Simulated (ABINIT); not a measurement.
Crystal: YbS.

```
Yb S
1.0
     0.00000    2.83850    2.83850
     2.83850    0.00000    2.83850
     2.83850    2.83850    0.00000
Yb S
1 1
Direct
  0.50000 0.50000 0.50000
  0.00000 0.00000 0.00000
```

| Property | Result |
| --- | --- |
| Program | ABINIT 10.8.3 (patched build) |
| Task | relaxation of cell and atoms |
| Functional | PBEsol |
| Potentials or basis | JTH PAW PBE v2.0 |
| Cutoff | 544 eV |
| k mesh | 6 × 6 × 6 |
| Occupations | fermi-dirac, width 0.05 eV |
| Spin | collinear spin, ferromagnetic start |
| Starting moments | [1.0, 0.0] μB |

At the start: pressure -5.8 GPa; volume 22.87 Å³/atom.

Problem. Where does the relaxation end?

Solution. Over 5 steps the energy falls by 41.7 meV/atom and the volume is 20.77 Å³/atom (-9.2 %); space group Fm-3m (No. 225, to 0.05 Å); moment 0.00 μB per cell.

Step by step:
```
step  energy change (eV)  largest force (eV/Å)  pressure (GPa)  volume (Å³)
   1              0.0000                0.0000           -5.84        45.74
   2             -0.0273                0.0000           -4.94        44.93
   3             -0.0821                0.0000            0.89        41.07
   4             -0.0834                0.0000           -0.11        41.61
   5             -0.0834                0.0000            0.00        41.55
```

Final structure:
```yaml
crystal:
  lattice:
    - [0.00000, 2.74903, 2.74903]
    - [2.74903, 0.00000, 2.74903]
    - [2.74903, 2.74903, 0.00000]
  atoms:
    - { symbol: Yb, position: [0.50000, 0.50000, 0.50000] }
    - { symbol: S, position: [0.00000, 0.00000, 0.00000] }
```

Caveat: small starting moments can end in a higher magnetic state in this program; the PAW data sets were made with another functional, which shifts forces and pressure a little; without U or exact exchange the f levels are misplaced, which can close gaps and shift moments and volumes.

Cost: the PBEsol cell relaxation behind this (2 atoms in its input) needed 8.4 min of wall time on 4 MPI ranks of AMD EPYC 7R43 (Zen 3). The command was `mpirun --bind-to none -np 4 abinit run.abi > log 2>&1`. The host was shared with other jobs, which can slow a run.
